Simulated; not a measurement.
Runs of the program on InSe. Symmetry: P-6m2, No. 187, hexagonal system. The conventional cell has a = 4.047 Å, b = 4.047 Å, c = 18.052 Å, α = 90.00°, β = 90.00°, γ = 120.00°. In (site symmetry 3m) has 3 Se at 2.65 Å and 1 In at 2.79 Å as nearest neighbours. In (site symmetry 3m) has 3 Se at 2.65 Å and 1 In at 2.79 Å as nearest neighbours. Se (site symmetry 3m) has 3 In at 2.65 Å as nearest neighbours. Se (site symmetry 3m) has 3 In at 2.65 Å as nearest neighbours. Measurements of this composition are mostly on another form, of space group No. 160.

| task | level | cell | k mesh | cutoff (eV) | smearing | level | run kind | points for each segment of the path | N empty bands | ecut chi | gap on the mesh (eV) | pressure (GPa) | relaxed volume (Å³/atom) | largest force (eV/Å) |
| --- | --- | --- | --- | --- | --- | --- | --- | --- | --- | --- | --- | --- | --- | --- |
| band structure | PBE0 | as given | 6 × 6 × 2 | 420 | fixed | pbe0 | scf | - | - | - | 2.08 | - | - | 0.09 |
| band structure | PBEsol | as given | 8 × 8 × 2 | 420 | fermi-dirac 0.05 eV | - | - | 10 | - | - | 0.64 | -0.8 | - | 0.06 |
| relaxation of cell and atoms | LDA | relaxed | 8 × 8 × 2 | 420 | fermi-dirac 0.05 eV | - | - | - | - | - | (a) | 0.0 | 27.81 | - |
| band structure | r2SCAN | as given | 12 × 12 × 2 | 500 | fixed | r2scan | scf | - | - | - | 1.14 | -0.1 | - | 0.03 |
| relaxation of cell and atoms | PBEsol | relaxed | 8 × 8 × 2 | 420 | fermi-dirac 0.05 eV | - | - | - | - | - | (b) | 0.0 | (c) | - |
| relaxation of cell and atoms | BLYP | relaxed | 8 × 8 × 2 | 420 | fermi-dirac 0.05 eV | - | - | - | - | - | 0.84 | 0.0 | 43.69 | 0.01 |
| band structure | LDA | as given | 8 × 8 × 2 | 420 | fermi-dirac 0.05 eV | - | - | 10 | - | - | 0.50 | -2.3 | - | 0.15 |
| relaxation of cell and atoms | BLYP+D4 | relaxed | 8 × 8 × 2 | 420 | fermi-dirac 0.05 eV | - | - | - | - | - | none | 0.0 | 29.71 | 0.01 |
| band structure | r2SCAN | as given | 6 × 6 × 2 | 500 | fermi-dirac 0.05 eV | - | - | 10 | - | - | 1.14 | -0.1 | - | 0.03 |
| band structure | BLYP | as given | 8 × 8 × 2 | 420 | fermi-dirac 0.05 eV | - | - | 10 | - | - | 0.65 | 3.9 | - | 0.44 |
| relaxation of cell and atoms | BLYP+D3(BJ) | relaxed | 8 × 8 × 2 | 420 | fermi-dirac 0.05 eV | - | - | - | - | - | none | 0.0 | (d) | - |

Alike in all rows: potentials or basis built-in PAW; no spin polarisation.

Question: Fill in the values left out.

Answer: (a) 0.18; (b) 0.37; (c) 29.34; (d) 29.17.

Caveats: the PAW data sets come from PBE, with cores solved anew for the run's functional, which leaves a small shift of forces and pressure; spin-orbit coupling is left out, which moves the levels of the heavy elements (some runs); the plane-wave basis is chosen anew once the cell has moved, so the energies of steps on either side of that aren't comparable (some runs); this functional lacks dispersion, which binds the layers, so the pressure and a relaxed spacing across them are unreliable (some runs); the potentials were made for another functional, which shifts forces and pressure (some runs); the volume moved by over 15 % (some runs); this functional lacks dispersion, which binds the layers, so the pressure and a relaxed spacing across them are unreliable, and here the layers came unbound (some runs).

A k mesh can miss the band edges, and the runs leave out spin-orbit coupling on In, Se.

A gap of «none» marks a metal or a gap under the smearing width.

Not every run made on this cell is shown here.

Timing: 11 timed runs behind this (inputs of 8 atoms) took 35 s to 5.1 min of wall time each (median 75 s), on 2 to 4 threads of various AMD EPYC and Arm Neoverse processors, plus one NVIDIA H100 GPU for one of the runs. For example: PBEsol band structure, 35 s on 4 threads; r2SCAN band structure (2 runs), 47 to 79 s each on 2 to 4 threads; LDA cell relaxation, 69 s on 4 threads; BLYP+D3(BJ) cell relaxation, 75 s on 4 threads; BLYP+D4 cell relaxation, 86 s on 4 threads; BLYP cell relaxation, 5.1 min on 4 threads. Launch command of the longest: `dft run input.yaml --threads 4 --pin off --max-ram 11264MiB --backend cpu --events-out ev --progress --plain --runs-dir out`. Each time covers all that its run computed. The hosts were shared with other jobs. The program was a development build.
